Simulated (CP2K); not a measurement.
# PBE/SZV on LiCl: a test of settings, part 2 of 2

Which settings matter? One reference run, then one change at a time; some changes are unwise on purpose.

CP2K 2026.2.

## Step 6: Change: ELECTRONIC_TEMPERATURE = 1000

The COD entry's cell or inner coordinates are ideal or old and differ from later refinements, so a difference from it is no clean test against experiment.

Input file run.inp:

```
&GLOBAL
 PROJECT run
 RUN_TYPE ENERGY_FORCE
 PRINT_LEVEL LOW
&END GLOBAL
&FORCE_EVAL
 METHOD QS
 STRESS_TENSOR ANALYTICAL
 &DFT
  BASIS_SET_FILE_NAME BASIS_MOLOPT
  POTENTIAL_FILE_NAME GTH_POTENTIALS
  &QS
   EXTRAPOLATION USE_GUESS
  &END QS
  &MGRID
   CUTOFF 500
   REL_CUTOFF 50
  &END MGRID
  &XC
   &XC_FUNCTIONAL PBE
   &END XC_FUNCTIONAL
  &END XC
  &KPOINTS
   SCHEME MONKHORST-PACK 5 5 5
   SYMMETRY F
   FULL_GRID F
  &END KPOINTS
  &SCF
   ADDED_MOS 8
   EPS_SCF 1e-6
   MAX_SCF 80
   &DIAGONALIZATION
   &END DIAGONALIZATION
   &MIXING
    METHOD BROYDEN_MIXING
    ALPHA 0.3
   &END MIXING
   &SMEAR
    METHOD FERMI_DIRAC
    ELECTRONIC_TEMPERATURE [K] 1000
   &END SMEAR
   &PRINT
    &ITERATION_INFO
    &END ITERATION_INFO
   &END PRINT
  &END SCF
  &PRINT
   &BAND_STRUCTURE
    FILE_NAME bands.bs
    ADDED_MOS 6
    &KPOINT_SET
     UNITS B_VECTOR
     SPECIAL_POINT 0.00000000 0.00000000 0.00000000
     NPOINTS 0
    &END KPOINT_SET
    &KPOINT_SET
     UNITS B_VECTOR
     SPECIAL_POINT 0.50000000 0.00000000 0.50000000
     NPOINTS 0
    &END KPOINT_SET
    &KPOINT_SET
     UNITS B_VECTOR
     SPECIAL_POINT 0.62500000 0.25000000 0.62500000
     NPOINTS 0
    &END KPOINT_SET
    &KPOINT_SET
     UNITS B_VECTOR
     SPECIAL_POINT 0.37500000 0.37500000 0.75000000
     NPOINTS 0
    &END KPOINT_SET
    &KPOINT_SET
     UNITS B_VECTOR
     SPECIAL_POINT 0.50000000 0.50000000 0.50000000
     NPOINTS 0
    &END KPOINT_SET
    &KPOINT_SET
     UNITS B_VECTOR
     SPECIAL_POINT 0.50000000 0.25000000 0.75000000
     NPOINTS 0
    &END KPOINT_SET
    &KPOINT_SET
     UNITS B_VECTOR
     SPECIAL_POINT -0.07291700 0.00000000 0.07291700
     NPOINTS 0
    &END KPOINT_SET
   &END BAND_STRUCTURE
  &END PRINT
 &END DFT
 &SUBSYS
  &CELL
   A 3.61476552 0.00000000 0.00000000
   B 1.80738276 3.13047877 0.00000000
   C 1.80738276 1.04349292 2.95144369
  &END CELL
  &COORD
   SCALED
   Li -0.00000000 0.00000000 0.00000000
   Cl 0.50000000 0.50000000 0.50000000
  &END COORD
  &KIND Li
   BASIS_SET SZV-MOLOPT-SR-GTH
   POTENTIAL GTH-PBE
  &END KIND
  &KIND Cl
   BASIS_SET SZV-MOLOPT-SR-GTH
   POTENTIAL GTH-PBE
  &END KIND
 &END SUBSYS
 &PRINT
  &STRESS_TENSOR
  &END STRESS_TENSOR
  &FORCES
  &END FORCES
 &END PRINT
&END FORCE_EVAL
```

The run is started by

```console
$ cp2k.psmp -i run.inp
```

Log (excerpt; [...] marks lines left out):

```text
CP2K| version string:                                       CP2K version 2026.2
[...]
                             - Atoms:                                          2
[...]
                             - Spherical basis functions:                      6
[...]
 Number of electrons:                                                         10
[...]
     1 NoMix/Diag. 0.30E+00    0.4     0.81918637       -22.5825283521 -2.26E+01
[...]
     8 Broy./Diag. 0.30E+00    0.6     0.00000036       -22.5150447350 -4.73E-06
  *** SCF run converged in     8 steps ***
[...]
  Overlap energy of the core charge distribution:               0.00000000000000
  Self energy of the core charge distribution:                -40.06090061227819
  Core Hamiltonian energy:                                      8.82094245194579
  Hartree energy:                                              13.66994661091892
  Exchange-correlation energy:                                 -4.94503318563503
  Electronic entropic energy:                                  -0.00000000000013
  Fermi energy:                                                 0.22707733760143
  Total energy:                                               -22.51504473504865
  Total energy (extrapolated to T->0):                        -22.51504473504858
[...]
 ENERGY| Total FORCE_EVAL ( QS ) energy [hartree]            -22.515052365461035
 FORCES| Atomic forces [hartree/bohr]
 FORCES|   Atom     x               y               z               |f|
 FORCES|      1 -6.02422735E-16 -6.59853948E-16  6.07783136E-16   1.08061127E-15
 FORCES|      2 -3.42441186E-15  1.05582098E-14  2.22644350E-15   1.13207527E-14
 FORCES| Sum    -4.02683459E-15  9.89835583E-15  2.83422663E-15
 FORCES| Total atomic force                                       1.10555726E-14
 STRESS| Analytical stress tensor [bar]
 STRESS|                        x                   y                   z
 STRESS|      x        5.01117980244E+04  -8.06154883273E-02  -5.70037657475E-02
 STRESS|      y       -8.06154883273E-02   5.01118908756E+04  -3.25586345888E-02
 STRESS|      z       -5.70037657475E-02  -3.25586345888E-02   5.01119139014E+04
 STRESS| 1/3 Trace                                             5.01118676005E+04
 STRESS| Determinant                                           1.25840885557E+14
[...]
```

Wall time 6.4 s (2 threads of Arm Neoverse N1, shared host); peak memory 0.23 GiB.

Against the reference run the gap moves by 0.00 eV and the energy by 0.0 meV/atom.

## Step 7: Change: EPS_SCF = 1e-9

Edit run.inp of step 6 so:

```diff
@@ -29,3 +29,3 @@
    ADDED_MOS 8
-   EPS_SCF 1e-6
+   EPS_SCF 1e-9
    MAX_SCF 80
@@ -39,3 +39,3 @@
     METHOD FERMI_DIRAC
-    ELECTRONIC_TEMPERATURE [K] 1000
+    ELECTRONIC_TEMPERATURE [K] 232
    &END SMEAR
```

The run is started by

```console
$ cp2k.psmp -i run.inp
```

Log (excerpt; [...] marks lines left out):

```text
CP2K| version string:                                       CP2K version 2026.2
[...]
                             - Atoms:                                          2
[...]
                             - Spherical basis functions:                      6
[...]
 Number of electrons:                                                         10
[...]
     1 NoMix/Diag. 0.30E+00    0.4     0.81918637       -22.5825283521 -2.26E+01
[...]
    13 Broy./Diag. 0.30E+00    0.6     4.2728E-10       -22.5150523602  1.37E-08
  *** SCF run converged in    13 steps ***
[...]
  Overlap energy of the core charge distribution:               0.00000000000000
  Self energy of the core charge distribution:                -40.06090061227819
  Core Hamiltonian energy:                                      8.82094062086980
  Hartree energy:                                              13.66994180578907
  Exchange-correlation energy:                                 -4.94503417456527
  Electronic entropic energy:                                  -0.00000000000000
  Fermi energy:                                                 0.22707720380668
  Total energy:                                               -22.51505236018459
  Total energy (extrapolated to T->0):                        -22.51505236018459
[...]
 ENERGY| Total FORCE_EVAL ( QS ) energy [hartree]            -22.515052365461816
 FORCES| Atomic forces [hartree/bohr]
 FORCES|   Atom     x               y               z               |f|
 FORCES|      1  5.64033008E-16 -1.58695285E-16  4.26117561E-16   7.24495412E-16
 FORCES|      2 -4.93959925E-15  1.41779142E-14  4.19158657E-15   1.55878892E-14
 FORCES| Sum    -4.37556624E-15  1.40192189E-14  4.61770413E-15
 FORCES| Total atomic force                                       1.53950405E-14
 STRESS| Analytical stress tensor [bar]
 STRESS|                        x                   y                   z
 STRESS|      x        5.01120477809E+04  -8.06154808278E-02  -5.70037558056E-02
 STRESS|      y       -8.06154808278E-02   5.01121406320E+04  -3.25586271342E-02
 STRESS|      z       -5.70037558056E-02  -3.25586271342E-02   5.01121636579E+04
 STRESS| 1/3 Trace                                             5.01121173570E+04
 STRESS| Determinant                                           1.25842767131E+14
[...]
```

Wall time 9.5 s (2 threads of Arm Neoverse N1, shared host); peak memory 0.23 GiB.

Against the reference run the gap moves by 0.00 eV and the energy by 0.0 meV/atom.

## Step 8: Change: KPOINTS = 1x1x1

Edit run.inp of step 7 so:

```diff
@@ -23,3 +23,3 @@
   &KPOINTS
-   SCHEME MONKHORST-PACK 5 5 5
+   SCHEME MONKHORST-PACK 1 1 1
    SYMMETRY F
@@ -29,3 +29,3 @@
    ADDED_MOS 8
-   EPS_SCF 1e-9
+   EPS_SCF 1e-6
    MAX_SCF 80
```

The run is started by

```console
$ cp2k.psmp -i run.inp
```

Log (excerpt; [...] marks lines left out):

```text
CP2K| version string:                                       CP2K version 2026.2
[...]
                             - Atoms:                                          2
[...]
                             - Spherical basis functions:                      6
[...]
 Number of electrons:                                                         10
[...]
     1 NoMix/Diag. 0.30E+00    0.3     2.29740526       -22.5825283521 -2.26E+01
[...]
    10 Broy./Diag. 0.30E+00    0.4     0.00000014       -22.2416719487 -3.19E-06
  *** SCF run converged in    10 steps ***
[...]
  Overlap energy of the core charge distribution:               0.00000000000000
  Self energy of the core charge distribution:                -40.06090061227819
  Core Hamiltonian energy:                                      9.63903145733106
  Hartree energy:                                              13.28210659286790
  Exchange-correlation energy:                                 -5.10190938666821
  Electronic entropic energy:                                  -0.00000000000000
  Fermi energy:                                                 0.27470344539389
  Total energy:                                               -22.24167194874743
  Total energy (extrapolated to T->0):                        -22.24167194874743
[...]
 ENERGY| Total FORCE_EVAL ( QS ) energy [hartree]            -22.241671870009327
 FORCES| Atomic forces [hartree/bohr]
 FORCES|   Atom     x               y               z               |f|
 FORCES|      1  4.81599478E-16 -1.94131553E-16  6.78236768E-16   8.54183956E-16
 FORCES|      2 -9.24300330E-15  8.42945377E-15 -1.89748563E-15   1.26526382E-14
 FORCES| Sum    -8.76140382E-15  8.23532222E-15 -1.21924886E-15
 FORCES| Total atomic force                                       1.20859132E-14
 STRESS| Analytical stress tensor [bar]
 STRESS|                        x                   y                   z
 STRESS|      x        5.30807950686E+05   1.99696602171E-01   1.41206821863E-01
 STRESS|      y        1.99696602171E-01   5.30807719683E+05   8.14237578287E-02
 STRESS|      z        1.41206821863E-01   8.14237578287E-02   5.30807662109E+05
 STRESS| 1/3 Trace                                             5.30807777493E+05
 STRESS| Determinant                                           1.49558752102E+17
[...]
```

Run time: 6 s. Hardware: 2 threads of Arm Neoverse N1, shared host; peak memory 0.23 GiB.

Against the reference run the gap moves by -0.87 eV and the energy by +3719.5 meV/atom.

## Step 9: What moved

This closing draws on all 2 parts.

| change | ends | gap (eV) | energy (meV/atom) | pressure (GPa) | time |
| --- | --- | --- | --- | --- | --- |
| none | converged | 5.88 | 0 | 5.0 | 6.4 s |
| CUTOFF = 1000 | converged | 0.00 | 0.0 | 0.0 | 12 s |
| ELECTRONIC_TEMPERATURE = 50 | converged | 0.00 | 0.0 | 0.0 | 6.5 s |
| ALPHA = 0.05 | converged | 0.00 | 0.0 | 0.0 | 6.5 s |
| ELECTRONIC_TEMPERATURE = 1000 | converged | 0.00 | 0.0 | 0.0 | 6.4 s |
| EPS_SCF = 1e-9 | converged | 0.00 | 0.0 | 0.0 | 9.5 s |
| KPOINTS = 1x1x1 | converged | -0.87 | +3719.5 | +48.1 | 6 s |

The first row holds values, the others changes from it. Keys are the program's: temperature in eV (tblite) or K (CP2K), cutoffs in Ry, CUTOFP in Å. Among the numerical settings, KPOINTS = 1x1x1 moves the energy most (+3719.5 meV/atom). The changed runs test settings; they are no properties of the crystal.
